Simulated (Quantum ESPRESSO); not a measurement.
GaAs under changes of volume

One of the cells (19.367 Å³/atom); the others are scaled copies at fixed shape and fractional positions:

```
As Ga
1.0
    -2.47805    2.63170    1.48483
     2.47805   -2.63170    1.48483
     2.47805    2.63170   -1.48483
As Ga
1 1
Cartesian
  0.0000 0.0000 2.8284
  0.0000 2.6317 0.3031
```

Measurements of this composition are mostly on another form, of space group No. 216.

| Quantity | Value |
| --- | --- |
| Program | Quantum ESPRESSO 7.5 |
| Functional | LDA |
| Potentials or basis | GBRV 1.5 LDA |
| Cutoff | 762 eV |
| Density cutoff | 6095 eV |
| k mesh | 10 × 10 × 10 |
| Occupations | fermi-dirac, width 0.05 eV |
| Spin | no spin polarisation |

```csv
volume (Å³/atom),energy over the lowest point (meV/atom),pressure (GPa),largest force (eV/Å)
18.205,0.00,-1.4,0.020
18.592,4.94,-2.9,0.023
18.979,13.30,-4.2,0.025
19.367,24.70,-5.4,0.027
19.754,38.81,-6.4,0.029
20.141,55.33,-7.3,0.030
20.529,?,?,?
```

Task: What does the run at 20.529 Å³/atom give?

Result: Energy over the lowest point 73.94 meV/atom; pressure -8.2 GPa; largest force 0.031 eV/Å.

Worked out: A Birch-Murnaghan fit of order 3 (a polynomial in V^(-2/3)) to the other rows has its minimum at 17.90 Å³/atom, just outside them, with B0 = V·E''(V) = 80 GPa and B' = 4.3 at fixed shape and positions, which overstates the stiffness. It gives 74.07 meV/atom at 20.529 Å³/atom, against the run's 73.94, and -dE/dV = -8.2 GPa, against -8.2.

Energies are extrapolated to zero smearing.

Timing: 7 timed runs behind this (LDA single point; inputs of 2 atoms) took 73 to 76 s of wall time each (median 74 s), on 2 MPI ranks of Arm Neoverse V1. Launch command: `OMP_NUM_THREADS=1 mpirun -n 2 pw.x -nk 2 -in pw.in > pw.out`. The hosts were shared with other jobs.
